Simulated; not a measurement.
## PbSe: gradients before and after relaxing the atoms

Start: a computed structure from the Materials Project (it need not be an observed phase), taken as it stands.

Space group Pnma (No. 62); a = 13.2198, b = 4.4565, c = 4.4152 Å.

```
site  Wyckoff  site symmetry       x       y       z
  Pb       4c            .m.  0.8596  0.7500  0.9103
  Se       4c            .m.  0.6423  0.7500  0.9518
```

One atom of each set is listed.

Method: Kohn–Sham DFT, PBE, plane waves and PAW, scalar-relativistic, 420 eV cutoff, Γ-centred 3×8×8 k-points, Fermi–Dirac smearing 0.01 eV.

The largest force at the start is 0.084 eV/Å. Relaxing the ions at fixed cell moves them by 0.895 Å at most (atom 6, Se) and 0.815 Å rms. End positions:

Pb (0.8597, 0.7500, 0.7456)
Se (0.6366, 0.7500, 0.7498)

| site | moved (Å) | first shell before | first shell after | V_zz before (10²¹ V/m²) | η before |
| --- | --- | --- | --- | --- | --- |
| Pb | 0.727 | 5 Se at 2.88–3.27 Å | 6 Se at 2.95–3.66 Å | -9.83 | 0.23 |
| Se | 0.895 | 5 Pb at 2.88–3.27 Å | 6 Pb at 2.95–3.66 Å | -1.56 | 0.06 |

(1) What are V_zz and η after the relaxation?

Results:

(1) 

```tsv
site	V_zz after	η after	change of V_zz
Pb	-2.39	0.15	+7.44
Se	-0.57	0.43	+0.99
```

The largest change of V_zz is on Pb, from -9.83 to -2.39. In per cent, |V_zz| changes by -76 on Pb, -63 on Se (all sites that start above 0.5). Where |V_zz| stays above 0.1, η moves most on Se, from 0.06 to 0.43.

Before: Spin–orbit coupling is left out, which by the program's warning shifts gradients at and beside heavy atoms such as Pb by some per cent, and by up to a factor of two.
After: Spin–orbit coupling is left out, which by the program's warning shifts gradients at and beside heavy atoms such as Pb by some per cent, and by up to a factor of two. With a gap of 1.0 eV on this mesh, small gradients can still move by 0.1 × 10²¹ V/m² or more as the k-mesh gets denser.

Of two timed runs behind this (inputs of 8 atoms), the shorter took 1.7 min of wall time and the longer 7.7 min, on one thread of Arm Neoverse V1. Launch command: `dft run input.yaml --threads 1 --pin off --max-ram 3072MiB --backend cpu --events-out ev --progress --plain --runs-dir out`. The hosts were shared, and the program was a development build.
